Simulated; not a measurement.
# TePd (P6_3/mmc) in the unnamed code: band structure with HSE06

Aim: the band structure of TePd with HSE06.

Program: the unnamed code. These are calculated values, not measurements. Logs are shortened: lines on timing, memory, paths and dates and some standing lists are left out, and cuts for length are marked.

## (1) The crystal as given

It takes space group P6_3/mmc (No. 194, hexagonal). Conventional cell: a = 4.152 Å, b = 4.152 Å, c = 5.672 Å, α = 90.00°, β = 90.00°, γ = 120.00°. Te (site symmetry -6m2) has 6 Pd at 2.79 Å as nearest neighbours. Pd (site symmetry -3m) has 6 Te at 2.79 Å and 2 Pd at 2.84 Å as nearest neighbours.

## (2) Band structure, HSE06

Input file input:

```
crystal:
  lattice:
    - [4.1521, 0.0, 0.0]
    - [-2.07605, 3.5958240791, 0.0]
    - [0.0, 0.0, 5.6719]
  atoms:
    - { symbol: Te, position: [0.6666666667, 0.3333333333, 0.75] }
    - { symbol: Te, position: [0.3333333333, 0.6666666667, 0.25] }
    - { symbol: Pd, position: [0.0, 0.0, 0.5] }
    - { symbol: Pd, position: [0.0, 0.0, 0.0] }
hamiltonian:
  xc: hse06
  pseudopotentials: { kind: paw }
kpoints:
  mp_grid: { grid: [6, 6, 4] }
  band_path:
    path:
      - [[0.0, 0.0, 0.0], [0.5, 0.0, 0.0], [0.3333333333, 0.3333333333, 0.0], [0.0, 0.0, 0.0], [0.0, 0.0, 0.5], [0.5, 0.0, 0.5], [0.3333333333, 0.3333333333, 0.5], [0.0, 0.0, 0.5]]
      - [[0.5, 0.0, 0.5], [0.5, 0.0, 0.0]]
      - [[0.3333333333, 0.3333333333, 0.0], [0.3333333333, 0.3333333333, 0.5]]
    npoints: 4
scf:
  occupations: { method: fermi_dirac, width: 0.05 }
  n_extra_bands: 10
output:
  forces: true
  stress: true
  eigenvalues: true
  fatbands: false
  write_density: true
  write_potential: true
  elf: true
  volumetric_format: npy
```

Potentials or basis: unnamed-code PAW.

Log:

```text
Warning: output.stress: scf.convergence.dr2_threshold = 1e-7 eV (the SCF's general default) is looser than the 4e-10 eV advised for a printed stress (1e-10 eV for each atom of the cell: 4). What an SCF threshold leaves in a stress goes as its square root, and in the free energy as the threshold itself, and one threshold admits the most on a small cell: of the crystals measured, under no hybrid functional and no lock of the moments, on runs that ended without the residual-converged pass, on stresses that held no estimate of that error, the worst erred by over 100 MPa in a component at 1e-7 eV an atom and by under 5 at 1e-10. Set scf.convergence.dr2_threshold to 4e-10 eV or tighter. The threshold is an SCF's pass mark: one that does not reach it within its budget of iterations ends unconverged, or closes short of it on a stop that the run arms, and scf.convergence.dr2_threshold's page says what that costs each kind of run
Warning: output.stress: scf.exx.energy_threshold = 1e-6 eV is looser than the 4e-8 eV advised for a stress under a hybrid functional (1e-8 eV for each atom of the cell: 4). Every SCF of the exchange loop can meet its threshold on dr2 while the loop round them stops early: no threshold on dr2 bounds what that leaves in the stress. Set scf.exx.energy_threshold to 4e-8 eV or tighter. The threshold is the loop's pass mark: a loop that does not reach it within its budget of cycles ends unconverged, and scf.exx.energy_threshold's page has the law
scf.n_extra_bands = 10 over 34 filled bands (N_el = 68.0): the run solves 44 bands
GPUs: using 1 of 1 available (devices: 1).
Engine: dft, x86_64-unknown-linux-gnu
Pseudopotentials: kind: paw
Pseudopotential: Te, paw, valence charge 16, recommended cutoff 420 eV (normal), Te.paw
Pseudopotential: Pd, paw, valence charge 18, recommended cutoff 420 eV (normal), Pd.paw
Functional definition: HSE06
  parameter a = 0.25
  parameter omega = 0.11/bohr
  exchange = pbe_x - a*pbe_x_sr(omega) + a*exact_x_sr(omega)
  correlation = pbe_c
device memory: the entry about to start is reckoned to put 1.2 GiB on a device that reports 67.4 GiB free (of which the cap on the GPU budget leaves the run 18.0 GiB)
GPU FFT provider: cuFFT
GPU libraries: cuBLAS 13.8.2, cuFFT 12.4.0, cuSOLVER 12.3.4
Crystal: 4 atoms, lattice volume = 84.683 Å³
Basis set: ecut = 420 eV, 1645 PW (Γ), exchange–correlation on 60×60×80 points (8 copies of the dense FFT grid, shifted against one another)
Bands: 44, of which v1, the nominal top of the filled ones, is band 34 counted from 1 (33 counted from 0)
Symmetry: 24 space group operations
Space group: P63/mmc (ITA 194), of the structure as read, at distance tolerance 4.4e-5 Å
k-points: 21 of 144
Non-local potential: Te, projectors of the file, l = 0: 2, l = 1: 2, l = 2: 2, l = 3: 2
Non-local potential: Pd, projectors of the file, l = 0: 2, l = 1: 2, l = 2: 2, l = 3: 1
PAW form: soft (Blöchl's): semilocal exchange-correlation on the pseudo side does not see the compensation charge
PAW frozen core: Te, regenerated for the run's functional, and the local potential with it (the file was generated under x = pbe(κ = 0.804, μ = 0.2195149727645171), c = pbe(β = 0.06672455060314922))
PAW frozen core: Pd, regenerated for the run's functional, and the local potential with it (the file was generated under x = pbe(κ = 0.804, μ = 0.2195149727645171), c = pbe(β = 0.06672455060314922))
PAW one-centre angular grid: Te, 590 points (default); XC on 64 Gauss nodes
PAW one-centre angular grid: Pd, 590 points (default); XC on 64 Gauss nodes
Initial density: superposition of atomic densities (neutral atoms: chi_scale 0, normalization atom), corrected by the library's trained network
Initial wavefunctions: pseudopotential atomic-orbital guess
GPU buffer pool allocated for 36000 grid points (all kernels)
GPU transforms: local potential and band sums: pruned to the plane-wave sphere, on 27×27×40
Functional: x = pbe(κ = 0.804, μ = 0.2195149727645171), c = pbe(β = 0.06672455060314922), warm-up for x = pbe(κ = 0.804, μ = 0.2195149727645171) + 0.25 (exact − pbe) at short range (hse, ω = 0.20786987370883472 Å⁻¹), c = pbe(β = 0.06672455060314922); HSE06 as pw.x's `hse` composes it (authors' and Libxc's form: `xc: wpbeh`)
SCF iter   1: F=—  HF=-27906.957797 eV  |F-HF|=—  |Δ(HF+E_count)|=         —  Δρ=4.49e-3  dr2=1.74e-2  ethr=1.77e-3  ⟨swp⟩=9.7  Hψ=4043  notcnv=0
preconditioner: auto → Kerker (q_TF=auto, 2.630 Å⁻¹)  [metal: Δε(μ)=0.090 eV  Ē_g=10.085 eV  σ=0.050 eV  W_gap=0.41  n_scr=22 (ndim 8)  ℏωp=22.8 eV  f_vac=0.021  D(μ)=4.12/eV (n_scr^D=34)]
iter 2 solved again at ethr=1.60e-6 eV; its pass at ethr=2.56e-5 eV (dr2=1.09e-3 eV) is discarded
SCF iter   2: F=—  HF=-27906.955746 eV  |F-HF|=—  |Δ(HF+E_count)|=   2.05e-3  Δρ=1.56e-3  dr2=1.10e-3  ethr=1.60e-6  ⟨swp⟩=2.2  Hψ=4106  notcnv=0  defer=1
SCF iter   3: F=—  HF=-27906.955837 eV  |F-HF|=—  |Δ(HF+E_count)|=   9.10e-5  Δρ=8.76e-4  dr2=4.31e-4  ethr=1.60e-6  ⟨swp⟩=2.1  Hψ=1646  notcnv=0  defer=1
SCF iter   4: F=—  HF=-27906.955885 eV  |F-HF|=—  |Δ(HF+E_count)|=   4.82e-5  Δρ=1.22e-4  dr2=1.55e-5  ethr=6.34e-7  ⟨swp⟩=3.0  Hψ=1849  notcnv=0
SCF iter   5: F=—  HF=-27906.955892 eV  |F-HF|=—  |Δ(HF+E_count)|=   6.86e-6  Δρ=4.90e-5  dr2=3.47e-6  ethr=2.27e-8  ⟨swp⟩=3.0  Hψ=1859  notcnv=0
SCF iter   6: F=—  HF=-27906.955894 eV  |F-HF|=—  |Δ(HF+E_count)|=   2.09e-6  Δρ=1.75e-5  dr2=3.79e-7  ethr=5.11e-9  ⟨swp⟩=3.0  Hψ=1793  notcnv=0
SCF iter   7: F=—  HF=-27906.955895 eV  |F-HF|=—  |Δ(HF+E_count)|=   2.81e-7  Δρ=6.23e-6  dr2=3.18e-8  ethr=5.57e-10  ⟨swp⟩=3.1  Hψ=2031  notcnv=0
SCF iter   8: F=—  HF=-27906.955895 eV  |F-HF|=—  |Δ(HF+E_count)|=   1.35e-8  Δρ=1.62e-6  dr2=2.51e-9  ethr=4.68e-11  ⟨swp⟩=3.0  Hψ=2033  notcnv=0
SCF iter   9: F=-27906.955895 eV  HF=-27906.955895 eV  |F-HF|=7.64e-11  |Δ(HF+E_count)|=   1.74e-9  Δρ=3.08e-7  dr2=7.57e-11  ethr=3.69e-12  ⟨swp⟩=3.1  Hψ=1973  notcnv=0
SCF 1 converged in 9 iterations: F = -27906.955895 eV  dr2 = 7.57e-11
[... 25 lines left out ...]
GPU transforms: local potential and band sums: pruned to the plane-wave sphere, on 27×27×40
Exchange kernel: α = 0.2500, screened, ω = 0.2079 Å⁻¹, Wigner–Seitz truncation, v(0) = 1046.7304 eV·Å³, q-mesh 6×6×4, nearest image of the exchange supercell L = 22.69 Å, pair-density grid 24×24×30, without the augmentation charges, whose exchange is taken in its separable form by FFT convolution over the k-point mesh (sized by the pseudopotential files, 25×25×40 at the most), smooth part of the exact exchange by density-matrix convolution in up to 5.31 GiB of GPU memory as planned if the GPU has room (build and FFT work areas not counted)
Frozen-core exchange: fock
SCF iter   1: F=—  HF=-27920.960892 eV  |F-HF|=—  |Δ(HF+E_count)|=         —  Δρ=1.29e-4  dr2=7.71e-6  ethr=1.04e-6  ⟨swp⟩=4.0  Hψ=1993  notcnv=0
preconditioner: auto → none  [insulator: Δε(μ)=0.196 eV  Ē_g=11.523 eV  σ=0.050 eV  W_gap=0.68  n_scr=22 (ndim 8)  ℏωp=22.8 eV  f_vac=0.019  D(μ)=2.80/eV (n_scr^D=22)]
SCF iter   2: F=—  HF=-27920.960891 eV  |F-HF|=—  |Δ(HF+E_count)|=   1.13e-6  Δρ=4.65e-5  dr2=6.10e-7  ethr=8.09e-9  ⟨swp⟩=3.3  Hψ=2140  notcnv=0
SCF iter   3: F=—  HF=-27920.960892 eV  |F-HF|=—  |Δ(HF+E_count)|=   1.12e-6  Δρ=1.41e-5  dr2=1.66e-7  ethr=6.14e-10  ⟨swp⟩=4.2  Hψ=2403  notcnv=0  defer=4
SCF iter   4: F=-27920.960892 eV  HF=-27920.960892 eV  |F-HF|=3.17e-10  |Δ(HF+E_count)|=   7.14e-8  Δρ=1.43e-6  dr2=5.14e-9  ethr=2.08e-10  ⟨swp⟩=3.0  Hψ=2029  notcnv=0
SCF 3 converged in 4 iterations: F = -27920.960892 eV  dr2 = 5.14e-9
  Residual-converged pass: ⟨swp⟩=3.0  Hψ=2030  notcnv=0  max |occ|·‖R‖ = 2.3e-6 eV (tolerance 2.4e-6 eV)  dr2=5.13e-9  dr2_onsite=2.84e-10  max |Δocc| = 6.4e-12
hybrid outer 2: dexx = +2.191e-6 eV, tail = 9.09e-8 eV, Δε = 2.09e-3 eV (about 7.40e-5 eV left of the loop's levels)
GPU FFT provider: cuFFT
GPU libraries: cuBLAS 13.8.2, cuFFT 12.4.0, cuSOLVER 12.3.4
GPU buffer pool allocated for 36000 grid points (all kernels)
GPU transforms: local potential and band sums: pruned to the plane-wave sphere, on 27×27×40
Exchange kernel: α = 0.2500, screened, ω = 0.2079 Å⁻¹, Wigner–Seitz truncation, v(0) = 1046.7304 eV·Å³, q-mesh 6×6×4, nearest image of the exchange supercell L = 22.69 Å, pair-density grid 24×24×30, without the augmentation charges, whose exchange is taken in its separable form by FFT convolution over the k-point mesh (sized by the pseudopotential files, 25×25×40 at the most), smooth part of the exact exchange by density-matrix convolution in up to 5.31 GiB of GPU memory as planned if the GPU has room (build and FFT work areas not counted)
Frozen-core exchange: fock
SCF iter   1: F=—  HF=-27920.960893 eV  |F-HF|=—  |Δ(HF+E_count)|=         —  Δρ=5.85e-6  dr2=1.99e-8  ethr=6.68e-10  ⟨swp⟩=5.9  Hψ=2322  notcnv=0
SCF iter   2: F=-27920.960893 eV  HF=-27920.960893 eV  |F-HF|=1.09e-11  |Δ(HF+E_count)|=   4.74e-9  Δρ=7.42e-7  dr2=5.56e-10  ethr=2.66e-11  ⟨swp⟩=3.0  Hψ=1866  notcnv=0
SCF 4 converged in 2 iterations: F = -27920.960893 eV  dr2 = 5.56e-10
  Residual-converged pass: ⟨swp⟩=3.0  Hψ=1728  notcnv=0  max |occ|·‖R‖ = 2.4e-6 eV (tolerance 2.4e-6 eV)  dr2=5.61e-10  dr2_onsite=4.07e-11  max |Δocc| = 2.1e-13
hybrid outer 3: dexx = +3.341e-9 eV, tail = 1.28e-9 eV, Δε = 1.71e-4 eV (about 2.19e-5 eV left of the loop's levels), ΔF = 1.16e-18 eV/Å (tail 5.29e-19)
device memory: the entry about to start is reckoned to put 0.8 GiB on a device that reports 66.5 GiB free (of which the cap on the GPU budget leaves the run 18.0 GiB)
NSCF: frozen V_eff on 39 k-points, pencils in batches of 32, up to order 196
hybrid SCF converged: 3 outer / 13 inner (+9 warm-up), last move |dexx| = 3.34e-9 eV, tail = 1.28e-9 eV
Stability not checked: this state was not tested for a lower state beside it, because the functional holds exact exchange (a hybrid, or Hartree-Fock), whose exchange loop this test does not read (fock_operator; see scf.lower_state_search)
Free energy (F): -27920.960893 eV
Frozen-core exchange: fock
Harris-Foulkes:  -27920.960893 eV  (|F-HF|=1.09e-11)
Internal energy: -27920.938841 eV  (E = F + TS)
E sigma→0 (E₀):  -27920.949867 eV
Entropy (-TS):   -0.022052 eV (-5.513 meV/atom)
Fermi energy:    14.683694 eV
--- Per-component energies (eV) ---
  E_band       = -973.124832
  E_kinetic    = 1395.924819
  E_local      = -6532.264597  (includes V_loc(G=0)·N_el)
  E_nonlocal   = -186.666122
  E_hartree    = 3284.959431
  E_xc         = -472.135945
  E_vxc        = -505.851498  (∫ρ·V_xc dr)
  E_exx        = -232.740314  (= α·E_x^exact, valence–valence)
  E_paw        = -16725.416668  (= ΣΔE_a)
  E_vpaw       = -1248.705913  (= ΣTr[D̂ρ^β])
  E_aug_tail   = 0.000058  (compensation charges beyond the density's cutoff)
  E_ewald      = -8451.126206
  E_core_change = -1.473296  (= ΣΔE_core)
  E_smearing   = -0.022052  (= −TS)
  E_closure    = -0.000000  (closes the sum)
  Σ components = -27920.960893   (vs F -27920.960893, Δ=-3.64e-12)
--- Forces (eV/Å), atoms counted from 1 ---
  atom   1  Te    -0.00000000     0.00000000     0.00000000
  atom   2  Te     0.00000000     0.00000000    -0.00000000
  atom   3  Pd     0.00000000     0.00000000    -0.00000000
  atom   4  Pd    -0.00000000     0.00000000    -0.00000000
  max |Σ_I F_I| component: 8.62e-27 eV/Å
--- Stress (GPa, compression-positive) ---
        0.754826       0.000000      -0.000000
        0.000000       0.754826      -0.000000
       -0.000000      -0.000000       0.841249
  P = ⅓ Tr σ = 0.7836 GPa (7.836 kbar)
--- Band table (eV; the first three rows and the last of 21) ---
  k-point 0: bands = ["-74.5539", "-74.5402", "-39.0446", "-38.9935", "-38.9935", "-38.9786", "-38.9786", "-38.8587", "-25.5869", "-25.5869", "-25.5807", "-25.5800", "-25.5737", "-25.5737", "-25.5688", "-25.5688", "-25.5667", "-25.5667", "-0.1972", "2.5110", "7.3502", "8.3938", "8.3938", "9.2341", "10.0672", "10.0672", "10.6862", "10.6862", "11.7524", "11.7524", "13.4798", "13.4798", "13.9375", "15.3506", "16.7446", "16.7446", "17.5297", "18.9056", "20.6197", "20.6197", "23.7635", "23.7635", "24.1352", "24.5709"]
  k-point 1: bands = ["-74.5519", "-74.5422", "-39.0176", "-38.9913", "-38.9913", "-38.9808", "-38.9808", "-38.8861", "-25.5852", "-25.5852", "-25.5805", "-25.5801", "-25.5762", "-25.5762", "-25.5679", "-25.5679", "-25.5667", "-25.5667", "0.0723", "1.8826", "8.2587", "8.6338", "8.6338", "9.5030", "10.2142", "10.2142", "10.2314", "10.2314", "11.2543", "11.2543", "13.2328", "14.0243", "14.3778", "14.3778", "16.4939", "16.4939", "18.3013", "19.9035", "20.7390", "20.7390", "22.5482", "22.5482", "23.3377", "23.4923"]
  k-point 2: bands = ["-74.5471", "-74.5471", "-38.9862", "-38.9862", "-38.9862", "-38.9862", "-38.9521", "-38.9521", "-25.5809", "-25.5809", "-25.5809", "-25.5809", "-25.5803", "-25.5803", "-25.5671", "-25.5671", "-25.5671", "-25.5671", "0.8340", "0.8340", "9.3096", "9.3096", "9.3096", "9.3096", "9.6141", "9.6141", "10.6693", "10.6693", "10.6693", "10.6693", "12.6118", "12.6118", "15.6676", "15.6676", "15.6676", "15.6676", "19.8218", "19.8218", "21.2973", "21.2973", "21.2973", "21.2973", "22.4431", "22.4431"]
  k-point 20: bands = ["-74.5471", "-74.5471", "-38.9866", "-38.9866", "-38.9849", "-38.9849", "-38.9511", "-38.9511", "-25.5844", "-25.5844", "-25.5809", "-25.5809", "-25.5746", "-25.5746", "-25.5662", "-25.5662", "-25.5659", "-25.5659", "1.7675", "1.7675", "8.1530", "8.1530", "9.1158", "9.1158", "9.5718", "9.5718", "10.7737", "10.7737", "10.8200", "10.8200", "11.8637", "11.8637", "12.0238", "12.0238", "17.1681", "17.1681", "20.7102", "20.7102", "21.2758", "21.2758", "23.6953", "23.6953", "23.7039", "23.7039"]
```

Run time: 2 min. Hardware: 1 × NVIDIA H100 80GB HBM3 with 2 threads of AMD EPYC 7R13 (Zen 3), shared host; peak memory 3.4 GiB.

What came out:

* Free energy: -27920.9609 eV
* Pressure: 0.8 GPa
* Band gap on the k mesh: none (metal or under the smearing width)

Stress tensor (GPa, compression positive):
```
0.75 0.00 0.00
0.00 0.75 0.00
0.00 0.00 0.84
```

Levels at the corners of the path, in eV from the Fermi level:
```
point  band 30  band 31  band 32  band 33  band 34  band 35  band 36  band 37  band 38  band 39
    Γ    -2.93    -1.20    -1.20    -0.75     0.67     2.06     2.06     2.85     4.22     5.94
    M    -3.54    -3.15    -2.95    -2.89    -1.79     0.97     2.62     4.51     4.64     5.60
    K    -3.08    -3.08    -2.88    -1.33    -1.33    -0.48    -0.48     3.69     6.86     8.03
    Γ    -2.93    -1.20    -1.20    -0.75     0.67     2.06     2.06     2.85     4.22     5.94
    A    -4.01    -2.07    -2.07     0.98     0.98     0.98     0.98     5.14     5.14     6.61
    L    -3.69    -3.44    -3.44    -0.53    -0.53     0.62     0.62     4.09     4.09     7.22
    H    -3.86    -2.82    -2.82    -2.66    -2.66     2.48     2.48     6.03     6.03     6.59
    A    -4.01    -2.07    -2.07     0.98     0.98     0.98     0.98     5.14     5.14     6.61
    L    -3.69    -3.44    -3.44    -0.53    -0.53     0.62     0.62     4.09     4.09     7.22
    M    -3.54    -3.15    -2.95    -2.89    -1.79     0.97     2.62     4.51     4.64     5.60
    K    -3.08    -3.08    -2.88    -1.33    -1.33    -0.48    -0.48     3.69     6.86     8.03
    H    -3.86    -2.82    -2.82    -2.66    -2.66     2.48     2.48     6.03     6.03     6.59
```

Caveat: spin-orbit coupling is left out, which moves the levels of the heavy elements; the PAW data sets come from PBE, with cores solved anew for the run's functional, which leaves a small shift of forces and pressure; the thresholds are loose for stress.
